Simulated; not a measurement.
# EuS (Fm-3m): reference runs

Reference runs on EuS: the cell as given and a disturbed copy.

Program: an electronic-structure code. These are calculated values, not measurements. Logs are shortened: lines on timing, memory, paths and dates and some standing lists are left out, and cuts for length are marked.

**Experimental background.**

“Crystal-field mediated electronic transitions of EuS up to 35 GPa”, 2022, pmc:8786971 reports, for a powder of EuS at 300 K: band gap 1.72 eV (optical).

How close the calculation comes is told below.

## (1) The structure

Symmetry: Fm-3m, No. 225, cubic system. The conventional cell has a = 5.957 Å, b = 5.957 Å, c = 5.957 Å, α = 90.00°, β = 90.00°, γ = 90.00°. Eu (site symmetry m-3m) has 6 S at 2.98 Å as nearest neighbours. S (site symmetry m-3m) has 6 Eu at 2.98 Å as nearest neighbours.

## (2) Single point, PBE, collinear spin, ferromagnetic start

The input, input.yaml:

```yaml
crystal:
  lattice:
    - [0.0, 2.9785, 2.9785]
    - [2.9785, 0.0, 2.9785]
    - [2.9785, 2.9785, 0.0]
  atoms:
    - { symbol: Eu, position: [0.0, 0.0, 0.0], spin: 7.0 }
    - { symbol: S, position: [0.5, 0.5, 0.5] }
hamiltonian:
  xc: pbe
  pseudopotentials: { kind: paw }
magnetization:
  spin_polarized: true
kpoints:
  mp_grid: { grid: [8, 8, 8] }
scf:
  occupations: { method: fermi_dirac, width: 0.05 }
output:
  forces: true
  stress: true
  eigenvalues: true
```

Potentials or basis: built-in PAW.

Command:

```bash
> dft run input.yaml --threads 2 --pin off --max-ram 5120MiB --backend cpu --events-out ev --progress --plain --runs-dir out
```

Standard output:

```text
Warning: RAYON_NUM_THREADS=2 ignored (pool sized by the plan → 2); use --threads N
Engine: dft, aarch64-unknown-linux-gnu
Pseudopotentials: kind: paw
Pseudopotential: Eu, paw, valence charge 17, recommended cutoff 420 eV (normal), Eu.paw
Pseudopotential: S, paw, valence charge 6, recommended cutoff 420 eV (normal), S.paw
Functional definition: PBE
  parameter kappa = 0.804
  parameter beta = 0.06672455060314922
  exchange = pbe_x(kappa = kappa, mu = beta*pi^2/3)
  correlation = pbe_c(beta = beta)
Crystal: 2 atoms, lattice volume = 52.847 Å³
Basis set: ecut = 420 eV, 1037 PW (Γ), exchange–correlation on 60×60×60 points (8 copies of the dense FFT grid, shifted against one another)
Bands: 19, of which v1, the nominal top of the filled ones, is band 12 counted from 1 (11 counted from 0)
Symmetry: 48 space group operations
Space group: Fm-3m (ITA 225), of the structure as read, at distance tolerance 3.8e-5 Å
Magnetic group: BNS 225.116 (UNI 1618), of the structure as read, at distance tolerance 3.8e-5 Å
k-points: 29 of 512
Non-local potential: Eu, projectors of the file, l = 0: 3, l = 1: 2, l = 2: 2, l = 3: 3
Non-local potential: S, projectors of the file, l = 0: 2, l = 1: 2, l = 2: 2
PAW form: soft (Blöchl's): semilocal exchange-correlation on the pseudo side does not see the compensation charge
PAW one-centre angular grid: Eu, 590 points (default); XC on 64 Gauss nodes
PAW one-centre angular grid: S, 110 points (default); XC on 64 Gauss nodes
Initial density: superposition of atomic densities (chi_scale 0.1, normalization cell)
Starting moments: Σ|m| = 7 μB on 1 of 2 sites
Initial wavefunctions: pseudopotential atomic-orbital guess
Functional: x = pbe(κ = 0.804, μ = 0.2195149727645171), c = pbe(β = 0.06672455060314922)
SCF iter   1: F=—  HF=-9672.044782 eV  |F-HF|=—  |Δ(HF+E_count)|=         —  Δρ=3.96e-2 (↑3.96e-2 ↓2.34e-2)  dr2=9.84e-1  dr2_m=3.57e-1  M=6.822 μB ∫|m|=6.917 μB  β_m=0.30  ethr=3.10e-3  ⟨swp⟩=5.9  Hψ=5274  notcnv=0
Mixer restart at iter 1: flushing history
preconditioner: auto → Kerker (q_TF=auto, 2.375 Å⁻¹)  [metal: Δε(μ)=0.021 eV  Ē_g=12.013 eV  σ=0.050 eV  W_gap=0.10  n_scr=14 (ndim 8)  ℏωp=23.4 eV  f_vac=0.000  D(μ)=4.07/eV (n_scr^D=58)]
spin=Collinear: Kerker preconditioning applied to the charge; magnetization (m = ρ↑ − ρ↓) channel mixes plain (no charge-response kernel on spin).
SCF iter   2: F=—  HF=-9672.230523 eV  |F-HF|=—  |Δ(HF+E_count)|=   1.86e-1  Δρ=2.66e-2 (↑2.66e-2 ↓1.67e-2)  dr2=5.01e-1  dr2_m=1.64e-1  M=6.833 μB ∫|m|=6.930 μB  β_m=0.55  ethr=3.10e-3  ⟨swp⟩=2.4  Hψ=2087  notcnv=0  defer=58
SCF iter   3: F=—  HF=-9672.635773 eV  |F-HF|=—  |Δ(HF+E_count)|=   4.05e-1  Δρ=1.49e-2 (↑1.49e-2 ↓4.54e-3)  dr2=1.25e-1  dr2_m=3.01e-2  M=6.888 μB ∫|m|=7.006 μB  β_m=0.65  ethr=2.18e-3  ⟨swp⟩=2.9  Hψ=2082  notcnv=0  defer=64
SCF iter   4: F=—  HF=-9672.830374 eV  |F-HF|=—  |Δ(HF+E_count)|=         —  Δρ=6.36e-3 (↑6.36e-3 ↓2.63e-3)  dr2=4.81e-2  dr2_m=3.06e-3  M=6.951 μB ∫|m|=7.075 μB  β_m=0.65  ethr=5.43e-4  ⟨swp⟩=3.0  Hψ=2623  notcnv=0  defer=63
Mixer restart at iter 4: flushing history
SCF iter   5: F=—  HF=-9672.871200 eV  |F-HF|=—  |Δ(HF+E_count)|=   4.08e-2  Δρ=4.17e-3 (↑4.17e-3 ↓1.78e-3)  dr2=2.54e-2  dr2_m=1.13e-3  M=6.965 μB ∫|m|=7.092 μB  β_m=0.68  ethr=2.09e-4  ⟨swp⟩=2.9  Hψ=1913  notcnv=0  defer=67
SCF iter   6: F=—  HF=-9672.895253 eV  |F-HF|=—  |Δ(HF+E_count)|=   2.41e-2  Δρ=1.04e-3 (↑1.04e-3 ↓7.90e-4)  dr2=2.97e-3  dr2_m=4.41e-5  M=6.982 μB ∫|m|=7.112 μB  β_m=0.91  ethr=1.11e-4  ⟨swp⟩=3.1  Hψ=2615  notcnv=0  defer=70
SCF iter   7: F=—  HF=-9672.896001 eV  |F-HF|=—  |Δ(HF+E_count)|=   7.47e-4  Δρ=1.32e-3 (↑1.32e-3 ↓2.96e-4)  dr2=9.28e-4  dr2_m=1.74e-4  M=6.983 μB ∫|m|=7.113 μB  β_m=0.81  ethr=1.29e-5  ⟨swp⟩=2.4  Hψ=2198  notcnv=0  defer=71
SCF iter   8: F=—  HF=-9672.896259 eV  |F-HF|=—  |Δ(HF+E_count)|=   2.58e-4  Δρ=2.17e-4 (↑2.17e-4 ↓1.80e-4)  dr2=1.14e-4  dr2_m=2.93e-6  M=6.983 μB ∫|m|=7.113 μB  β_m=0.86  ethr=4.03e-6  ⟨swp⟩=2.2  Hψ=2069  notcnv=0  defer=71
SCF iter   9: F=—  HF=-9672.896328 eV  |F-HF|=—  |Δ(HF+E_count)|=   6.93e-5  Δρ=1.22e-4 (↑1.22e-4 ↓6.18e-5)  dr2=1.36e-5  dr2_m=1.58e-6  M=6.983 μB ∫|m|=7.113 μB  β_m=0.93  ethr=4.97e-7  ⟨swp⟩=2.3  Hψ=1735  notcnv=0  defer=71
SCF iter  10: F=—  HF=-9672.893051 eV  |F-HF|=—  |Δ(HF+E_count)|=   3.28e-3  Δρ=3.35e-5 (↑3.35e-5 ↓1.82e-5)  dr2=1.13e-6  dr2_m=8.50e-8  M=6.983 μB ∫|m|=7.114 μB  β_m=0.97  ethr=5.91e-8  ⟨swp⟩=2.0  Hψ=1749  notcnv=0  defer=71
SCF iter  11: F=—  HF=-9672.893053 eV  |F-HF|=—  |Δ(HF+E_count)|=   1.51e-6  Δρ=6.07e-6 (↑6.07e-6 ↓3.68e-6)  dr2=4.93e-8  dr2_m=4.16e-9  M=6.983 μB ∫|m|=7.114 μB  β_m=0.98  ethr=4.89e-9  ⟨swp⟩=2.0  Hψ=1736  notcnv=0  defer=71
SCF iter  12: F=-9672.893053 eV  HF=-9672.893053 eV  |F-HF|=1.12e-9  |Δ(HF+E_count)|=   4.13e-8  Δρ=2.04e-6 (↑2.04e-6 ↓9.77e-7)  dr2=3.91e-9  dr2_m=4.18e-10  M=6.983 μB ∫|m|=7.114 μB  ethr=2.14e-10  ⟨swp⟩=6.2  Hψ=4893  notcnv=0
SCF 1 converged in 12 iterations: F = -9672.893053 eV  dr2 = 3.91e-9
SCF converged after 12 iterations
Magnetization: 6.9826 μB (14.9913 up, 8.0087 down)
Absolute magnetization: 7.1136 μB (∫|ρ↑−ρ↓|, with the PAW one-centre terms)
Spin contamination: 0.0108 ħ² per cell (⟨S²⟩ above its minimum at these occupations)
Per-site moments (μB) at R_I (Å): [(6.759036076127598, 1.22863125), (-0.05904823789147614, 1.22863125)]
Free energy (F): -9672.893053 eV
Harris-Foulkes:  -9672.893053 eV  (|F-HF|=1.12e-9)
Internal energy: -9672.883475 eV  (E = F + TS)
E sigma→0 (E₀):  -9672.888264 eV
Entropy (-TS):   -0.009578 eV (-4.789 meV/atom)
Fermi energy:    10.347778 eV
--- Per-component energies (eV) ---
  E_band       = -7.760556
  E_kinetic    = 460.215429
  E_local      = -2149.639863  (includes V_loc(G=0)·N_el)
  E_nonlocal   = 499.291837
  E_hartree    = 850.215224
  E_xc         = -276.257855
  E_vxc        = -292.789942  (∫ρ·V_xc dr)
  E_paw        = -6987.063565  (= ΣΔE_a)
  E_vpaw       = -225.266379  (= ΣTr[D̂ρ^β])
  E_aug_tail   = 0.000002  (compensation charges beyond the density's cutoff)
  E_ewald      = -2069.644683
  E_smearing   = -0.009578  (= −TS)
  E_closure    = 0.000000  (closes the sum)
  Σ components = -9672.893053   (vs F -9672.893053, Δ=0.00e0)
--- Forces (eV/Å), atoms counted from 1 ---
  atom   1  Eu    -0.00000000     0.00000000     0.00000000
  atom   2  S      0.00000000    -0.00000000     0.00000000
  max |Σ_I F_I| component: 2.50e-30 eV/Å
--- Stress (GPa, compression-positive) ---
       -2.489404      -0.000000       0.000000
        0.000000      -2.489404       0.000000
        0.000000       0.000000      -2.489404
  P = ⅓ Tr σ = -2.4894 GPa (-24.894 kbar)
--- Band table (eV; the first three rows and the last of 58) ---
  k-point 0 ↑: bands = ["-31.1311", "-9.8334", "-9.8334", "-9.8334", "-3.1211", "7.5778", "7.5778", "7.5778", "9.9014", "10.0594", "10.0594", "10.0594", "10.3771", "10.3771", "10.3771", "11.1727", "11.4344", "11.4344", "11.4344"]
  k-point 1 ↑: bands = ["-31.1292", "-9.8849", "-9.8371", "-9.8371", "-3.0030", "7.0310", "7.3781", "7.3781", "9.8941", "10.0297", "10.0297", "10.0601", "10.2020", "10.2419", "10.2419", "11.4695", "11.7274", "11.7274", "12.0572"]
  k-point 2 ↑: bands = ["-31.1247", "-10.0043", "-9.8459", "-9.8459", "-2.7129", "6.0465", "6.9663", "6.9663", "9.8819", "9.9782", "9.9782", "10.0617", "10.0848", "10.0987", "10.0987", "11.8136", "12.4501", "12.4501", "13.4360"]
  k-point 28 ↓: bands = ["-28.0357", "-7.7360", "-7.7360", "-7.6999", "-2.5359", "6.3941", "6.8053", "6.8053", "12.5748", "12.5748", "14.4540", "14.5523", "14.5892", "14.5892", "14.7395", "14.9844", "14.9844", "15.0139", "15.3898"]
```

Run time: 3.7 s. Hardware: 2 threads of Arm Neoverse V1, shared host; peak memory 0.38 GiB.

What came out:

```
Free energy            : -9672.8931 eV
Pressure               : -2.5 GPa
Band gap on the k mesh : none (metal or under the smearing width)
Net moment             : 6.98 μB per cell
Absolute moment        : 7.11 μB per cell
Site moments           : Eu +6.76; S -0.06 μB
```

Caveat: spin-orbit coupling is left out, which moves the levels of the heavy elements; a cell with one magnetic atom can't hold antiferromagnetic order, which such compounds often take; without U or exact exchange the f levels are misplaced, which can close gaps and shift moments and volumes.

## (3) Single point, PBE, collinear spin, ferromagnetic start (atoms moved at random, drawn with an rms of 0.05 Å)

input.yaml: that of step 2 with these lines changed.

```diff
@@ -6,4 +6,4 @@
   atoms:
-    - { symbol: Eu, position: [0.0, 0.0, 0.0], spin: 7.0 }
-    - { symbol: S, position: [0.5, 0.5, 0.5] }
+    - { symbol: Eu, position: [0.006314, 0.000766, 0.003681], spin: 7.0 }
+    - { symbol: S, position: [0.509381, 0.488354, 0.505072] }
 hamiltonian:
```

Potentials or basis: built-in PAW.

Command:

```bash
> dft run input.yaml --threads 2 --pin off --max-ram 5120MiB --backend cpu --events-out ev --progress --plain --runs-dir out
```

Wall time 47 s (2 threads of Arm Neoverse V1, shared host); peak memory 0.78 GiB.

Results (log left out):

```yaml
Free_energy: -9672.8901 eV
Pressure: -2.5 GPa
Largest_force: 0.130 eV/Å
Band_gap_on_the_k_mesh: none (metal or under the smearing width)
Net_moment: 6.98 μB per cell
Absolute_moment: 7.11 μB per cell
Site_moments: Eu +6.75; S -0.06 μB
```

Forces on the atoms (eV/Å):
```
Eu  -0.095  0.038 -0.080
S    0.095 -0.038  0.080
```

Levels at points of the mesh, in eV from the Fermi level:
Spin up:
```tsv
k point	band 11	band 12	band 13	band 14	band 15	band 16	band 17	band 18	band 19
(0.00, 0.00, 0.00)	-0.29	-0.29	0.02	0.03	0.03	0.82	1.09	1.09	1.10
(0.00, 0.00, -0.50)	-0.42	-0.33	-0.33	-0.30	-0.28	2.93	3.22	3.65	3.65
(0.00, -0.50, 0.00)	-0.42	-0.33	-0.33	-0.30	-0.28	2.93	3.24	3.65	3.65
(0.00, -0.50, -0.50)	-0.36	-0.35	-0.34	-0.31	-0.12	-0.12	3.09	3.25	4.50
(-0.50, 0.00, 0.00)	-0.42	-0.33	-0.33	-0.30	-0.28	2.93	3.22	3.65	3.65
(-0.50, 0.00, -0.50)	-0.36	-0.35	-0.35	-0.31	-0.12	-0.12	3.09	3.25	4.52
(-0.50, -0.50, 0.00)	-0.36	-0.35	-0.34	-0.31	-0.12	-0.12	3.09	3.25	4.51
(-0.50, -0.50, -0.50)	-0.42	-0.33	-0.33	-0.30	-0.28	2.93	3.23	3.65	3.65
```
Spin down:
```
              k point  band 4  band 5  band 6  band 7  band 8  band 9  band 10  band 11  band 12  band 13
   (0.00, 0.00, 0.00)  -17.86  -13.46   -2.62   -2.62   -2.62    1.43     1.85     1.85     1.86     2.74
  (0.00, 0.00, -0.50)  -17.89  -12.50   -5.13   -3.75   -3.74    2.82     3.98     3.98     4.04     4.29
  (0.00, -0.50, 0.00)  -17.89  -12.50   -5.13   -3.75   -3.75    2.82     3.98     3.98     4.06     4.29
 (0.00, -0.50, -0.50)  -17.99  -13.13   -3.74   -2.97   -2.97   -0.14     3.92     3.97     4.14     4.22
  (-0.50, 0.00, 0.00)  -17.89  -12.50   -5.13   -3.75   -3.74    2.82     3.98     3.98     4.04     4.29
 (-0.50, 0.00, -0.50)  -17.99  -13.13   -3.75   -2.97   -2.97   -0.14     3.92     3.97     4.14     4.22
 (-0.50, -0.50, 0.00)  -17.99  -13.13   -3.75   -2.97   -2.97   -0.14     3.92     3.97     4.14     4.22
(-0.50, -0.50, -0.50)  -17.89  -12.50   -5.13   -3.75   -3.75    2.82     3.98     3.98     4.04     4.29
```

Caveat: spin-orbit coupling is left out, which moves the levels of the heavy elements; a cell with one magnetic atom can't hold antiferromagnetic order, which such compounds often take; without U or exact exchange the f levels are misplaced, which can close gaps and shift moments and volumes.

## (4) Against experiment

Step 2. Against the measured gap of EuS, 1.72 eV (optical; 300 K; powder; “Crystal-field mediated electronic transitions of EuS up to 35 GPa”, 2022, pmc:8786971), the calculated 0.00 eV is off by -1.72 eV. So large a miss can be the level of theory's own, or it may mean another phase, state or a wrong row. Spin-orbit coupling on Eu is left out. The value is that of PBE on a finite k mesh, which can miss the band edges, without temperature or zero-point motion. Semilocal functionals fall short of measured gaps as a rule. The run's magnetic order (collinear spin, ferromagnetic start) needn't be the measured crystal's.
